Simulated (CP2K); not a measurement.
NiS:

```
Ni S
1.0
     3.42500    0.00000    0.00000
    -1.71250    2.96614    0.00000
     0.00000    0.00000    5.34000
Ni S
2 2
Direct
  0.00000 0.00000 0.50000
  0.00000 0.00000 0.00000
  0.66667 0.33333 0.75000
  0.33333 0.66667 0.25000
```

Base run:

| Property | Result |
| --- | --- |
| Program | CP2K 2026.2 |
| Functional | LDA |
| Potentials or basis | GTH_POTENTIALS Ni GTH-PBE-q18; POTENTIAL_UZH S GTH-PBE-q6; TZVP-MOLOPT-SR-GTH, TZVP-MOLOPT-PBE-GTH basis |
| Density cutoff | 13606 eV |
| k mesh | 9 × 9 × 5 |
| Occupations | fermi-dirac, width 0.05 eV |
| Spin | collinear spin, ferromagnetic start |
| Starting moments | [1.0, 1.0, 0.0, 0.0] μB |

Its results: pressure -11.4 GPa.

Task: After a change of settings the same cell gave: pressure -7.8 GPa. Which change was it?
A. functional from LDA to RPBE
B. functional from LDA to PBEsol
C. functional from LDA to PBE
D. functional from LDA to rev-vdW-DF2

Result: B.

PBEsol binds less tightly than LDA, so the same cell stands under more pressure.

Caveats: the potentials were made for another functional, which shifts forces and pressure; the basis of atomic orbitals isn't converged, which shifts pressures, moduli and gaps.

Cost: 6 timed runs behind this (inputs of 4 atoms) took 97 s to 2.2 min of wall time each (median 1.9 min), on one thread of Arm Neoverse V2. Among them: LDA single point, 97 s; PBEsol single point, 1.8 min; rev-vdW-DF2 single point, 1.9 min; PBE single point, 1.9 min; RPBE single point, 2.2 min. Each time covers all that its run computed. The hosts were shared, so the times are rough.
